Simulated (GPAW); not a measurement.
BaTaO3:

```
CELL_PARAMETERS angstrom
4.13085 0.00000 0.00000
0.00000 4.13085 0.00000
0.00000 0.00000 4.13085
ATOMIC_POSITIONS crystal
Ta 0.50000 0.50000 0.50000
Ba 0.00000 0.00000 0.00000
O 0.50000 0.50000 0.00000
O 0.50000 0.00000 0.50000
O 0.00000 0.50000 0.50000
```

The cell comes from a database or a generator and needn't be the stable form of this composition.

Base run:

- Program: GPAW 26.7.0
- Functional: PBEsol
- Potentials or basis: PAW data sets generated in the run's folder for this functional
- Cutoff: 800 eV
- Basis: pw
- k mesh: 7 × 7 × 7
- Occupations: fermi-dirac, width 0.05 eV
- Spin: no spin polarisation
- Hubbard terms: Ta d U = 1 eV

Its results: pressure -6.2 GPa.

Question: After a change of settings the same cell gave: pressure -1.9 GPa. Which change was it?
A. hubbard terms from Ta d U = 1 eV to Ta d U = 3 eV
B. hubbard terms from Ta d U = 1 eV to none
C. hubbard terms from Ta d U = 1 eV to Ta d U = 6 eV

Answer: C.

Caveats: an odd number of electrons without spin polarisation forces a metal; a magnetic or distorted state may lie lower; U without spin polarisation on a metal has little footing.

Not every run made on this cell is shown here.

Wall-clock times with 5 atoms in the input: PBEsol band structure, 3.2 min; PBEsol+U band structure (6 runs), 3.5 to 4.7 min each. They ran on one thread of Intel Xeon Platinum 8488C (Sapphire Rapids). Each time covers all that its run computed. The hosts were shared with other jobs, which can slow a run.
